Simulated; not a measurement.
Input and command of a calculation (plane waves; scalar-relativistic PAW potentials unless the input names others):

```yaml
crystal:
  lattice:
    - [4.4081120207, 0.0, 0.0]
    - [0.0, 4.4081120207, 0.0]
    - [0.0, 0.0, 4.4081120207]
  atoms:
    - { symbol: Cs, position: [0.0, 0.0, 0.0] }
    - { symbol: Cd, position: [0.5, 0.5, 0.5] }
    - { symbol: F, position: [0.0, 0.5, 0.5] }
    - { symbol: F, position: [0.5, 0.0, 0.5] }
    - { symbol: F, position: [0.5, 0.5, 0.0] }
basis:
  ecutwfc: 420
kpoints:
  mp_grid: { grid: [6, 6, 6] }
hamiltonian:
  xc: pbe
  pseudopotentials: { kind: nc }
scf:
  occupations: { method: gaussian, width: 0.02 }
  max_iter: 100
output:
  forces: true
  eigenvalues: true
  stress: true
magnetization:
  spin_polarized: true
  spin_orbit: true
```

```bash
dft run input.yaml --threads 1 --pin off --max-ram 1331MiB --backend cpu --events-out ev --progress --plain --runs-dir out
```

Will this input run?

The program refuses it, because of spin-orbit coupling on scalar files and without noncollinear: true (magnetization: not typed → {"spin_polarized": true, "spin_orbit": true}; hamiltonian.pseudopotentials: not typed → {"kind": "nc"}). Without those keys it is accepted.

Abridged log:
```
Error: 2 input errors — fix all and re-run
  1. inconsistent input (magnetization.spin_orbit, magnetization.noncollinear): true requires noncollinear: true — spin–orbit coupling acts on 2-spinor wavefunctions; set both flags
  2. inconsistent input (magnetization.spin_orbit, hamiltonian.pseudopotentials.kind): true requires a fully-relativistic hamiltonian.pseudopotentials.kind (nc_fr or paw_fr), or kind: all_electron without datasets and paw, which then solves Dirac's equation on LAPW. paw_fr resolves this project's PAW files (source: dft) by j as it reads them
```